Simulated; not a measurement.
# Pb2Au with different potentials

System: Pb2Au, a cell derived from the structure in space group 140 by a strain and random displacements, 6 atoms in the cell.

```xyz
6
Lattice="-0.0686 -0.0737 5.6232 -3.6785 3.6128 2.8083 -3.6920 -3.7000 2.9038" Properties=species:S:1:pos:R:3 pbc="T T T"
Pb   -4.4196   -2.5350    4.6869
Pb   -3.0209    1.1518    4.6553
Pb   -3.1191   -1.2532    7.5167
Pb   -4.4061    2.4264    7.4587
Au   -5.6015   -0.0722    6.1024
Au   -5.7127   -0.1146    8.7737
```

All runs use PBE; k-mesh 3×2×2 Γ-centred; Fermi–Dirac smearing of 0.15 eV; no spin polarisation; no spin–orbit coupling. The program's pressures include its basis correction.

| run | pressure (GPa) | Fz on Au6 (eV/Å) |
| --- | --- | --- |
| built-in PAW hard set, 700 eV | 5.60 | 1.257 |
| unnamed code hand-made PAW, 617 eV | 5.65 | 1.260 |
| built-in PAW soft set 1, 420 eV | 5.59 | 1.257 |

Problem. What does the all-electron calculation give for these quantities?

Solution. All-electron LAPW, inner shells by Dirac's equation: pressure 5.65 GPa, Fz on Au6 1.260 eV/Å. All forces:

```
atom  Fx (eV/Å)  Fy (eV/Å)  Fz (eV/Å)
 Pb1     -0.006      0.335      0.007
 Pb2     -0.615     -0.380     -0.146
 Pb3     -0.085     -0.115     -0.095
 Pb4      0.070     -0.198     -0.048
 Au5      0.310     -0.129     -0.977
 Au6      0.325      0.488      1.260
```

The k-mesh is coarse, so these values belong to this mesh and can lie far from the converged ones. Spin–orbit coupling is left out, which matters for 6p elements such as Tl, Pb and Bi.
